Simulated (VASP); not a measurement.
The system is TiCdO3.

```
Cd Ti O
1.0
     3.88698    0.00000    0.00000
     0.00000    3.88698    0.00000
     0.00000    0.00000    3.88698
Cd Ti O
1 1 3
Cartesian
  0.0000 0.0000 0.0000
  1.9435 1.9435 1.9435
  0.0000 1.9435 1.9435
  1.9435 0.0000 1.9435
  1.9435 1.9435 0.0000
```

The cell comes from a database or a generator and needn't be the stable form of this composition.

```yaml
Program: VASP 6.6.1
Task: single point
Functional: PBE
Potentials_or_basis: VASP PAW PBE potentials, release 64 (Cd, Ti_sv, O)
Cutoff: 520 eV
k_mesh: 7 × 7 × 7
Occupations: fermi-dirac, width 0.05 eV
Spin: no spin polarisation
```

On this cell: pressure -0.2 GPa; largest force zero by symmetry; band gap on the k mesh none (metal or under the smearing width).

The same run follows on a disturbed copy (atoms moved at random, drawn with an rms of 0.05 Å):

```xyz
5
Lattice="3.8870 0.0000 0.0000 0.0000 3.8870 0.0000 0.0000 0.0000 3.8870" Properties=species:S:1:pos:R:3 pbc="T T T"
Cd   -0.0081    0.0127   -0.0268
Ti    1.9462    1.9520    1.9209
O     0.0029    1.9892    1.9527
O     1.9601    0.0113    1.9400
O     1.9490    1.9627   -0.0013
```

Task: What changes?

Result: The energy (extrapolated to zero smearing) moves by -0.0 meV/atom; pressure -0.2 GPa; largest force 0.228 eV/Å; band gap on the k mesh none (metal or under the smearing width).

Forces on the atoms (eV/Å):
```
Cd  -0.021 -0.049 -0.051
Ti  -0.039 -0.049 -0.024
O    0.087 -0.048  0.049
O   -0.007  0.225  0.034
O   -0.020 -0.079 -0.008
```

Caveats: semilocal functionals often make such compounds metallic where correlation or magnetic order opens a gap, which also shifts bond lengths.

Time and hardware: of two timed runs behind this (PBE single point; inputs of 5 atoms), the shorter took 25 s of wall time and the longer 3 min, on one MPI rank of AMD EPYC 9R45 (Zen 5). Launch command: `mpirun -np 1 vasp_std > vasp.out`. The hosts were shared with other jobs, which can slow a run.
